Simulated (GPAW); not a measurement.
Cu2RhO2, 5 atoms in the cell. The cell holds a slab with vacuum, 5 atoms: a = 3.075 Å, b = 3.075 Å, c = 20.722 Å, α = 90.00°, β = 90.00°, γ = 120.00°.  The cell isn't the ideal one: the (0 0 1) slab of CuRhO2, cut from the database cell, not relaxed.

```yaml
Program: GPAW 26.7.0
Task: stm
Functional: WC
Potentials_or_basis: PAW data sets generated in the run's folder for this functional
Cutoff: 600 eV
Basis: pw
k_mesh: 10 × 10 × 1
Occupations: fermi-dirac, width 0.05 eV
Spin: no spin polarisation
Maxiter: 150
Dipole_layer: yes
Bias: -1
Tip_height: 2.5
Symmetry: point_group=False
```

Potentials or basis: PAW data sets generated in the run's folder for this functional, pw.

The run is started by

```console
$ gpaw-setup -f WC Cu O Rh
$ OMP_NUM_THREADS=1 python run.py
```

Hardware: 1 thread of Arm Neoverse V2 (shared host).

Estimate the wall time of this run.

Run time: 6.7 min on 1 thread of Arm Neoverse V2, with other jobs on the host, peak memory 0.49 GiB. Counts: scf iterations 17, plane waves 5702, bands 45, k points 52.
